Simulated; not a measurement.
I2 on the (001) surface of SnSe₂, space group P-3m1 (No. 164) (top face towards +c; held atoms: 1, 2, 3, 4), two molecules per 51.1 Å². Starting structure (upright, lowest atom I over a hollow Se-Se-Se site; the molecule's atoms stand last):

```
CELL_PARAMETERS angstrom
7.67810 0.00000 0.00000
-3.83905 6.64943 0.00000
0.00000 0.00000 23.95200
ATOMIC_POSITIONS crystal
Se 0.33333 0.16667 0.33400
Se 0.33333 0.66667 0.33400
Se 0.83333 0.16667 0.33400
Se 0.83333 0.66667 0.33400
Sn 0.00000 0.00000 0.40055
Sn 0.00000 0.50000 0.40055
Sn 0.50000 0.00000 0.40055
Sn 0.50000 0.50000 0.40055
Se 0.16667 0.33333 0.46710
Se 0.16667 0.83333 0.46710
Se 0.66667 0.33333 0.46710
Se 0.66667 0.83333 0.46710
I 0.83333 0.66667 0.57482
I 0.83333 0.66667 0.69021
I 0.33333 0.16667 0.57482
I 0.33333 0.16667 0.69021
```

Level of theory: DFT PBE+D3(BJ), scalar-relativistic, plane waves, PAW. Cutoff 420 eV; k points 3×3×1 on the computed 16-atom cell (Γ-centred); Gaussian smearing, width 0.05 eV; no spin polarisation. The cell repeats along c with a dipole correction in the vacuum.

E_ads is per molecule, from the clean relaxed slab and the free relaxed molecule; negative means bound; no zero-point or thermal terms, forces under 0.04 eV/Å, and the free molecule is spin-polarised where open-shell. Heights count from the highest slab atom.

**Question.** How strongly does it adsorb?

**Answer.** -0.39 eV.

**Question.** Does the molecule survive, and how close does it come to the surface?

**Answer.** It stays whole. Its lowest atom lies 2.71 Å over the highest slab atom; shortest contacts I–Se 3.35 Å.

**Question.** How does the dipole along +c change?

**Answer.** The dipole changes by +0.124 e·Å a cell.

Each end is the local minimum that its start leads to.

Wall time of the runs, where recorded: PBE+D3(BJ) cell relaxation (3 atoms), 3.5 s; PBE+D3(BJ) single point (3 runs, 4 to 16 atoms), 3.2 to 14 s each; PBE+D3(BJ) relaxation (3 runs, 2 to 16 atoms), 5.4 s to 1.7 min each. They ran on 4 threads of various AMD EPYC and Intel Xeon processors. Launch command of the longest: `dft run input.yaml --threads 4 --pin off --max-ram 10240MiB --backend cpu --events-out ev --progress --plain --runs-dir out`. This isn't a like-for-like benchmark. The hosts were shared, so the times are rough. The program was a development build.
